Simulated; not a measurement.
Set up this calculation, as the native input.

| Property | Result |
| --- | --- |
| Task | band structure |
| Functional | HSE06 |
| Potentials or basis | built-in PAW |
| Cutoff | 420 eV (not typed: the program's choice for these potentials) |
| k mesh | 6 × 6 × 6 |
| Occupations | fermi-dirac, width 0.05 eV |
| Spin | no spin polarisation |
| Path | [["G", "L", "B1"], ["B", "Z", "G", "X"], ["Q", "F", "P1", "Z"], ["L", "P"]] |
| Points for each segment of the path | 4 |

Crystal: Zr2CN.

```xyz
4
Lattice="1.6450 0.9497 5.3726 -1.6450 0.9497 5.3726 0.0000 -1.8995 5.3726" Properties=species:S:1:pos:R:3 pbc="T T T"
Zr    0.0000    0.0000    4.0445
Zr    0.0000    0.0000   12.0734
N     0.0000    0.0000    8.0589
C     0.0000    0.0000    0.0000
```

The cell comes from a database or a generator and needn't be the stable form of this composition.

The input as run:

input

```
crystal:
  lattice:
    - [1.644982798, 0.9497312612, 5.3726182906]
    - [-1.644982798, 0.9497312612, 5.3726182906]
    - [0.0, -1.8994625224, 5.3726182906]
  atoms:
    - { symbol: Zr, position: [0.25093274, 0.25093274, 0.25093274] }
    - { symbol: Zr, position: [0.74906726, 0.74906726, 0.74906726] }
    - { symbol: "N", position: [0.5, 0.5, 0.5] }
    - { symbol: C, position: [0.0, 0.0, 0.0] }
hamiltonian:
  xc: hse06
  pseudopotentials: { kind: paw }
kpoints:
  mp_grid: { grid: [6, 6, 6] }
  band_path:
    path:
      - [[0.0, 0.0, 0.0], [0.5, 0.0, 0.0], [0.5, 0.1874990153, -0.1874990153]]
      - [[0.8125009847, 0.5, 0.1874990153], [0.5, 0.5, 0.5], [0.0, 0.0, 0.0], [0.3437495077, 0.0, -0.3437495077]]
      - [[0.6562504923, 0.3437495077, 0.0], [0.5, 0.5, 0.0], [0.6562504923, 0.6562504923, 0.1874990153], [0.5, 0.5, 0.5]]
      - [[0.5, 0.0, 0.0], [0.8125009847, 0.3437495077, 0.3437495077]]
    npoints: 4
scf:
  occupations: { method: fermi_dirac, width: 0.05 }
  n_extra_bands: 10
output:
  forces: true
  stress: true
  eigenvalues: true
  fatbands: false
```

It gave:

The pressure is -3.9 GPa and the largest force is 0.023 eV/Å. The band gap on the k mesh is none (metal or under the smearing width).

Caveat: the k mesh is coarse (spacing up to 0.37 Å⁻¹), so the values aren't converged, least of all with exact exchange; the PAW data sets come from PBE, with cores solved anew for the run's functional, which leaves a small shift of forces and pressure; the thresholds are loose for stress.

Run time: 110 s on 1 × NVIDIA H100 80GB HBM3 with 2 threads of AMD EPYC 7R13 Processor (Zen 3) (shared host), peak memory 3.4 GiB.
